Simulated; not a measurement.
Structures of ZnCdTe2: which is lowest?

Plane-wave DFT with scalar-relativistic PAW potentials, cutoff 420 eV, Γ-centred meshes chosen by cell and gap, Gaussian smearing with energies taken to zero width. Every cell was relaxed (cell and atoms) in a run of its own, within the symmetry of its start. Functional: PBEsol.

Relaxed structures (starts from databases or built by putting these elements on another compound's sites):
A. R3m, 4 atoms in the computed cell, a = 4.430 Å, c = 21.858 Å; sites (symmetry × multiplicity) Zn 3m × 3, Cd 3m × 3, Te 3m × 3 + 3m × 3; start: database
B. I-42d, 8 atoms in the computed cell, a = 6.292 Å, c = 12.468 Å; sites (symmetry × multiplicity) Zn -4.. × 4, Cd -4.. × 4, Te .2. × 8; start: database

**Question.** Rank them by energy. Could pressure change the order?

**Answer.**
| structure | group | E − E(lowest) (meV/atom) | V (Å³/atom) | gap on mesh (eV) |
| --- | --- | --- | --- | --- |
| B | I-42d | 0.0 | 30.85 | 0.89 |
| A | R3m | 15.4 | 30.96 | 0.71 |

B is lowest, 15 meV/atom under A. The lowest is also the densest of these, so pressure wouldn't bring one of the others in at first order. Other structures may lie lower than all of these, and vibrations aren't counted.

Spin-orbit coupling is left out, which matters for the bands of heavy elements.

One of the runs behind this, the PBEsol cell relaxation (8 atoms in its input), needed 53 s (wall time) on 4 threads of Intel Xeon Platinum 8375C (Ice Lake), with a peak memory of 1.1 GiB. Launch command: `dft run input.yaml --threads 4 --pin off --max-ram 9216MiB --backend cpu --events-out ev --progress --plain --runs-dir out`. The host was shared, and the program was a development build.
